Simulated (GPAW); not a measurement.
MnN:

```
Mn N
1.0
     0.00000    2.11547    2.11547
     2.11547    0.00000    2.11547
     2.11547    2.11547    0.00000
Mn N
1 1
Direct
  0.00000 0.00000 0.00000
  0.75000 0.75000 0.75000
```

Measurements of this composition are mostly on another form, of space group No. 139.

Base run:

- Program: GPAW 26.7.0
- Functional: PBE
- Potentials or basis: GPAW PAW data sets (gpaw-data 1.2.1)
- Cutoff: 800 eV
- Basis: pw
- k mesh: 8 × 8 × 8
- Occupations: fermi-dirac, width 0.05 eV
- Spin: collinear spin, ferromagnetic start
- Starting moments: [4.0, 0.0] μB
- Hubbard terms: Mn d U = 4 eV

Its results: band gap on the k mesh none (metal or under the smearing width); pressure 63.7 GPa; net moment 3.38 μB per cell; site moments Mn +3.46; N -0.09 μB.

Task: The run is repeated on the same cell with these changes: hubbard terms from Mn d U = 4 eV to Mn d U = 8 eV. What comes out?

Result: Band gap on the k mesh none (metal or under the smearing width); pressure 98.1 GPa; net moment 4.00 μB per cell; site moments Mn +4.13; N -0.16 μB.

Caveats: the pressure on the cell as given is tens of GPa; a cell with one magnetic atom can't hold antiferromagnetic order, which such compounds often take.

Run times: of two timed runs behind this (PBE+U single point; inputs of 2 atoms), the shorter took 18 s of wall time and the longer 21 s, on one thread of Arm Neoverse V2. The hosts were shared, so the times are rough.
